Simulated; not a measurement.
GaGeTe:

```xyz
6
Lattice="2.0361 1.1755 12.0049 -2.0361 1.1755 12.0049 0.0000 -2.3511 12.0049" Properties=species:S:1:pos:R:3 pbc="T T T"
Te    0.0000    0.0000   31.9222
Te    0.0000    0.0000    4.0925
Ge    0.0000    0.0000   24.4095
Ge    0.0000    0.0000   11.6053
Ga    0.0000    0.0000   26.8456
Ga    0.0000    0.0000    9.1691
```

The cell is a database's computed one.

Base run:

| Quantity | Value |
| --- | --- |
| Program | unnamed code |
| Functional | PBEsol |
| Potentials or basis | built-in PAW |
| Cutoff | 420 eV |
| Density cutoff | 1680 eV |
| k mesh | 6 × 6 × 6 |
| Occupations | fermi-dirac, width 0.05 eV |
| Spin | spin-orbit coupling, no magnetisation |

Its results: band gap on the k mesh 0.14 eV, direct; pressure -0.5 GPa; largest force 0.043 eV/Å.

**Question.** The run is repeated on the same cell with these changes: functional from PBEsol to r2SCAN; cutoff from 420 eV to 500 eV; density cutoff from 1680 eV to 2000 eV. What comes out?

**Answer.** Band gap on the k mesh 0.52 eV, direct; pressure 0.0 GPa; largest force 0.008 eV/Å.

r2SCAN gives the wider gap, since meta-GGAs in the generalised Kohn-Sham scheme recover part of the derivative discontinuity.

Caveats: the PAW data sets come from PBE, with cores solved anew for the run's functional, which leaves a small shift of forces and pressure.

Not every run made on this cell is shown here.

Wall time of the runs with 6 atoms in the input: PBEsol band structure with spin-orbit coupling, 3.9 min on 2 threads of Intel Xeon 6975P-C (Granite Rapids); r2SCAN band structure with spin-orbit coupling, 16 min on 2 threads of Arm Neoverse V1. Each time covers all that its run computed. The hosts were shared with other jobs. The program was a development build.
